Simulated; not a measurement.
NbAs as a strained film

Theory: DFT r2SCAN, scalar-relativistic, plane waves, PAW. (500 eV cutoff, 10×10×4 k-mesh, Gaussian smearing of 0.10 eV, no spin polarisation)

Starting point, cell and atoms relaxed:

```xyz
8
Lattice="3.4575 0.0000 0.0000 0.0000 3.4575 0.0000 0.0000 0.0000 11.7684" Properties=species:S:1:pos:R:3 pbc="T T T"
Nb    1.7288    1.7288   11.7583
Nb    1.7288    0.0000    2.9320
Nb    0.0000    0.0000    5.8741
Nb    0.0000    1.7288    8.8162
As    0.0000    0.0000   10.7899
As    0.0000    1.7288    1.9636
As    1.7288    1.7288    4.9057
As    1.7288    0.0000    7.8478
```

The a-b plane is strained alike in both directions, as on a substrate, while c and the atoms relax within the symmetry that the strain leaves. Stress is positive in compression; energies are free energies at the smearing used, per atom. In a metal the modulus and the response of c depend on the k mesh and the smearing, and in simple metals such as Al they can be off by tens of per cent.

```csv
strain (%),c (Å),σ in plane (GPa),ΔE (meV/atom)
-2.0,12.0112,6.70,14.32
+0.0,11.7684,-0.03,0.00
+2.0,11.5515,-6.02,13.67
```

Problem. Get the biaxial modulus twice, from the stresses and from the energies of the innermost pair.

Solution. From stress: M = −Δσ/Δε = (6.70 − (-6.02)) / 0.040 = 318 GPa. Two in-plane directions each store σε/2, so the energy density is Mε²: M = (mean ΔE)/(V ε²) = 13.99 meV / (17.586 Å³ × 0.020²) × 0.16022 GPa Å³/meV = 319 GPa. The two agree.

Problem. How does c respond, and up to what thickness can a film with 1 % or 2 % misfit stay coherent on a thick substrate?

Solution. c answers with ε_c = −0.98 ε. In an isotropic solid that ratio is 2ν/(1 − ν), so ν = r/(2 + r) = 0.33. A film of thickness h stores Mε²h per area, 31.8 mJ/m² per nm at 1 %. The Matthews–Blakeslee balance for pure edge misfit dislocations, h = b/(8πf(1 + ν)) × (ln(h/b) + 1), with b taken as the in-plane vector a = 3.46 Å, solved by iteration, gives 3.4 nm at f = 1 % and 1.1 nm at 2 %. This is an isotropic estimate in which the moduli cancel; the real Burgers vector, glide system, anisotropy and slow kinetics can shift it by a factor of a few, mostly upward.

Cost: 3 runs of about 10 core-minutes in all, on Intel Xeon 6975P-C (Granite Rapids) (shared hosts).

NbAs resists in-plane strain strongly, and the agreement between 318 and 319 GPa shows that stresses and energies are consistent, though not that the modulus is accurate. The stiffness fits a three-dimensional network of directional Nb d–As p bonds. Many of these run obliquely to the layers, so in-plane stretching can be partly accommodated by bond rotation and a shorter c, which limits the change in bond length. The compensation is incomplete: the cell volume still grows under tension and shrinks under compression. Compression also costs more stress and energy than equal tension, as expected from the steeper repulsive side of the bonding potential. In a tetragonal crystal the response of c measures the coupling between in-plane and axial strain relative to the axial stiffness, so 0.33 is an effective value rather than a direction-independent Poisson ratio. How strain moves the Weyl nodes remains open, since that requires the band structure with spin-orbit coupling.
